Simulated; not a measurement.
Calculated with an electronic-structure code: Cs2NaInF6, settings compared

input.yaml:

```yaml
crystal:
  lattice:
    - [0.0, 4.4147, 4.4147]
    - [4.4147, 0.0, 4.4147]
    - [4.4147, 4.4147, 0.0]
  atoms:
    - { symbol: Cs, position: [0.25, 0.25, 0.25] }
    - { symbol: Cs, position: [0.75, 0.75, 0.75] }
    - { symbol: In, position: [0.0, 0.0, 0.0] }
    - { symbol: Na, position: [0.5, 0.5, 0.5] }
    - { symbol: F, position: [0.771, 0.229, 0.229] }
    - { symbol: F, position: [0.229, 0.771, 0.229] }
    - { symbol: F, position: [0.229, 0.771, 0.771] }
    - { symbol: F, position: [0.771, 0.229, 0.771] }
    - { symbol: F, position: [0.229, 0.229, 0.771] }
    - { symbol: F, position: [0.771, 0.771, 0.229] }
  symmetry: { tolerance: 0.0003 }
kpoints:
  mp_grid: { grid: [4, 4, 4], shift: [0, 0, 0] }
magnetization:
  spin_polarized: false
scf:
  occupations: { method: fermi_dirac }
hamiltonian:
  pseudopotentials: { kind: paw }
  xc: pbe
basis:
  ecutwfc: 420
output:
  forces: true
  stress: true
  eigenvalues: true
```

The command:

```bash
dft run input.yaml --threads 1 --pin off --max-ram 2560MiB --backend cpu --events-out ev --progress --plain --runs-dir out
```

Origin of the cell: a database entry, scaled a little.

The smearing width isn't typed, so it takes its default of 0.1 eV.

Output of this run (shortened):

```
SCF iter   1: F=—  HF=-23286.230153 eV  Δρ=4.99e-4  dr2=1.23e-4  defer=1
SCF iter   2: F=—  HF=-23286.231029 eV  Δρ=3.96e-4  dr2=1.65e-4  defer=1
SCF iter   3: F=—  HF=-23286.231110 eV  Δρ=1.90e-4  dr2=2.86e-5  defer=1
SCF iter   4: F=—  HF=-23286.231129 eV  Δρ=7.74e-5  dr2=5.74e-6
SCF iter   5: F=—  HF=-23286.231129 eV  Δρ=2.89e-5  dr2=9.47e-7
SCF iter   6: F=-23286.231129 eV  HF=-23286.231129 eV  Δρ=7.12e-6  dr2=6.30e-8
SCF 1 converged in 6 iterations: F = -23286.231129 eV  dr2 = 6.30e-8
SCF converged after 6 iterations
Free energy (F): -23286.231129 eV
Harris-Foulkes:  -23286.231129 eV  (|F-HF|=5.03e-8)
Internal energy: -23286.231129 eV  (E = F + TS)
E sigma→0 (E₀):  -23286.231129 eV
Fermi energy:    6.136410 eV
--- Per-component energies (eV) ---
  E_band       = -464.588584
  E_kinetic    = 1901.895605
  E_local      = -7044.875561  (includes V_loc(G=0)·N_el)
  E_nonlocal   = 990.380955
  E_hartree    = 2751.918707
  E_xc         = -1085.581320
  E_vxc        = -1021.522849  (∫ρ·V_xc dr)
  E_paw        = -15763.853538  (= ΣΔE_a)
  E_vpaw       = -794.297373  (= ΣTr[D̂ρ^β])
  E_aug_tail   = 0.012585  (compensation charges beyond the density's cutoff)
  E_ewald      = -5036.128562
  E_smearing   = -0.000000  (= −TS)
  Σ components = -23286.231129   (vs F -23286.231129, Δ=0.00e0)
--- Forces (eV/Å), atoms counted from 1 ---
  atom   1  Cs     0.000000    -0.000000    -0.000000
  atom   2  Cs     0.000000     0.000000     0.000000
  atom   3  In     0.000000    -0.000000     0.000000
  atom   4  Na     0.000000    -0.000000     0.000000
  atom   5  F      1.510860     0.000000    -0.000000
  atom   6  F     -0.000000     1.510860     0.000000
  atom   7  F     -1.510860    -0.000000     0.000000
  atom   8  F      0.000000    -1.510860    -0.000000
  atom   9  F      0.000000     0.000000     1.510860
  atom  10  F      0.000000     0.000000    -1.510860
  max |Σ_I F_I| component: 4.44e-16 eV/Å
--- Stress (GPa, compression-positive) ---
        7.457124       0.000000      -0.000000
        0.000000       7.457124       0.000000
        0.000000       0.000000       7.457124
  P = ⅓ Tr σ = 7.4571 GPa (74.571 kbar)
```

The same input was run again with these changes:

1. `kpoints.mp_grid.grid` [4, 4, 4] → [6, 6, 6]; `basis.ecutwfc` 420 → "18.4 Ry"
2. `accuracy` default → high; `scf.initial_density.chi_scale` default → 0.1; `scf.lower_state_search` default → standard
3. `hamiltonian.dispersion` default → d4; `scf.mixing.preconditioner` default → local_kerker
4. `scf.n_extra_bands` default → 4; `total_charge` default → 1; `kpoints.mp_grid.grid` [4, 4, 4] → [3, 3, 3]

```csv
run,end,SCF iterations,P (GPa),max force component (eV/Å),moment (μB),ΔE(σ→0) (meV/atom)
base,converged,6,7.46,1.511,–,0
1,converged,7,7.19,1.226,–,1826.74
2,converged,11,7.46,1.511,–,0.00
3,converged,6,6.54,1.514,–,–
4,converged,9,–,1.232,–,–
```

Energies are compared only where functional, datasets, charge and starting cell are the same.

Not properties of the system: run 1 (too coarse or loose: `basis.ecutwfc` = "18.4 Ry"), run 4 (too coarse or loose: `kpoints.mp_grid.grid` = [3, 3, 3]).

Run 1: the cutoff lies below the datasets' advice.
Run 4: charged cell with a uniform background, whose pressure depends on convention; no moments, though an odd count or open d shells may carry them; the k mesh is coarse if the cell is a metal.

The base run ran for 4.1 s on 1 thread of Arm Neoverse V2, with other jobs on the host, peak memory 0.45 GiB, from the program's own first density.
